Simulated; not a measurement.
Na3PaF8

Level of theory: DFT, PBE, scalar-relativistic, no spin polarisation; plane waves to 420 eV with PAW datasets, Γ-centred 6×6×6 mesh, 0.05 eV Gaussian smearing. The datasets are the program's generated set soft_2.

```yaml
crystal:
  lattice:
    - [-2.76941, 2.76941, 5.51685]
    - [2.76941, -2.76941, 5.51685]
    - [2.76941, 2.76941, -5.51685]
  atoms:
    - { symbol: Na, position: [0.75000, 0.25000, 0.50000] }
    - { symbol: Na, position: [0.25000, 0.75000, 0.50000] }
    - { symbol: Na, position: [0.50000, 0.50000, 0.00000] }
    - { symbol: Pa, position: [0.00000, 0.00000, 0.00000] }
    - { symbol: F, position: [0.34797, 0.34797, 0.46325] }
    - { symbol: F, position: [0.34797, 0.88472, 0.00000] }
    - { symbol: F, position: [0.88472, 0.88472, 0.53675] }
    - { symbol: F, position: [0.88472, 0.34797, 0.00000] }
    - { symbol: F, position: [0.65203, 0.11528, 0.00000] }
    - { symbol: F, position: [0.65203, 0.65203, 0.53675] }
    - { symbol: F, position: [0.11528, 0.65203, 0.00000] }
    - { symbol: F, position: [0.11528, 0.11528, 0.46325] }
```

The chain of runs began from a cell as deposited in COD, expanded in volume.

Cell and atoms are those of this level's equilibrium.

Elastic constants come from the stress of slightly strained cells with relaxed atoms, in GPa, Voigt order xx, yy, zz, yz, xz, xy in the Cartesian frame of the vectors above.

(1) Give the elastic tensor.

Answer:

(1) 
```
84.3 17.4 17.9  0.0  0.0  0.0
17.4 84.3 17.9  0.0  0.0  0.0
17.9 17.9 87.2  0.0  0.0  0.0
 0.0  0.0  0.0 13.3  0.0  0.0
 0.0  0.0  0.0  0.0 13.3  0.0
 0.0  0.0  0.0  0.0  0.0 11.8
```

Q: Is the crystal mechanically stable, and what are its polycrystalline moduli?

A: Stable against homogeneous strain: the smallest eigenvalue of the tensor is 11.8 GPa. Hill averages: K = 40 GPa, G = 19.1 GPa, E = 50 GPa, ν = 0.30.

The equation of state, an independent route, gives B0 = 40 GPa; its match is the Reuss value, 40 GPa, which holds for uniform pressure.

Scalar-relativistic only: spin–orbit splittings of the heavy atoms' levels are missing.

Wall times with 12 atoms in the input, where recorded: PBE fixed-volume relaxation (7 runs), 14 to 16 s each; PBE single point, 18 s; PBE elastic-constant run, 4.1 min. They ran on 8 threads (processor not recorded). Each time covers all that its run computed. The program was a development build.
